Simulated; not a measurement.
Crystal: TiNi.

```
Ni Ti
1.0
     2.98807    0.00000    0.00000
     0.00000    2.98807    0.00000
     0.00000    0.00000    2.98807
Ni Ti
1 1
Cartesian
  0.0000 0.0000 0.0000
  1.4940 1.4940 1.4940
```

The cell comes from a database or a generator and needn't be the stable form of this composition.

```yaml
Program: an electronic-structure code
Task: relaxation of cell and atoms
Functional: PBEsol
Dispersion: D4
Potentials_or_basis: all-electron LAPW, scalar-relativistic
Basis_error_allowed: 0.001 eV/atom
k_mesh: 9 × 9 × 9
Occupations: fermi-dirac, width 0.05 eV
Spin: collinear spin, ferromagnetic start
Starting_moments: "[1.0, 1.0] μB"
```

At the start: volume 13.34 Å³/atom.

Q: How do energy, volume and symmetry change on relaxing?

A: Over 4 steps the energy falls by 6.4 meV/atom and the volume is 12.94 Å³/atom (-3.0 %); space group Pm-3m (No. 221, to 0.05 Å); moment 0.00 μB per cell.

The path:
```
step  energy change (eV)  largest force (eV/Å)  volume (Å³)
   1              0.0000                0.0000        26.68
   2             -0.0129                0.0000        25.90
   3             -0.0129                0.0000        25.89
   4             -0.0129                0.0000        25.89
```

Final structure:
```
Ni Ti
1.0
     2.95816    0.00000    0.00000
     0.00000    2.95816    0.00000
     0.00000    0.00000    2.95816
Ni Ti
1 1
Direct
  0.00000 0.00000 0.00000
  0.50000 0.50000 0.50000
```

Caveat: the starting moments weren't kept.

The PBEsol+D4 cell relaxation behind this (2 atoms in its input) took 54 s of wall time on 2 threads of Arm Neoverse N1, with a peak memory of 0.43 GiB. The command was `dft run input.yaml --threads 2 --pin off --max-ram 6144MiB --backend cpu --events-out ev --progress --plain --runs-dir out`. The host was shared, and the program was a development build.
